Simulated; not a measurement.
The system is MgNi3C.

```
CELL_PARAMETERS angstrom
3.80890 0.00000 0.00000
0.00000 3.80890 0.00000
0.00000 0.00000 3.80890
ATOMIC_POSITIONS crystal
Ni 0.50000 0.50000 0.00000
Ni 0.50000 0.00000 0.50000
Ni 0.00000 0.50000 0.50000
Mg 0.00000 0.00000 0.00000
C 0.50000 0.50000 0.50000
```

Base run:

* Program: an electronic-structure code
* Functional: LDA
* Potentials or basis: built-in PAW
* Cutoff: 420 eV
* Density cutoff: 1680 eV
* k mesh: 7 × 7 × 7
* Occupations: fermi-dirac, width 0.05 eV
* Spin: collinear spin, ferromagnetic start
* Starting moments: [1.0, 1.0, 1.0, 0.0, 0.0] μB

Its results: band gap on the k mesh none (metal or under the smearing width); pressure -11.1 GPa; net moment 0.00 μB per cell.

The run is repeated on the same cell with these changes: functional from LDA to BLYP. What comes out?

Band gap on the k mesh none (metal or under the smearing width); pressure 7.9 GPa; net moment 0.00 μB per cell.

BLYP binds less tightly than LDA, so the same cell stands under more pressure.

Caveats: the PAW data sets come from PBE, with cores solved anew for the run's functional, which leaves a small shift of forces and pressure; the potentials were made for another functional, which shifts forces and pressure (some runs).

Not every run made on this cell is shown here.

Wall time of the runs with 5 atoms in the input: BLYP band structure, 5.5 s on 2 threads of AMD EPYC 9R45 (Zen 5); LDA band structure, 9.8 s on 2 threads of Intel Xeon Platinum 8488C (Sapphire Rapids). This isn't a like-for-like benchmark. The hosts were shared, so the times are rough. The program was a development build.
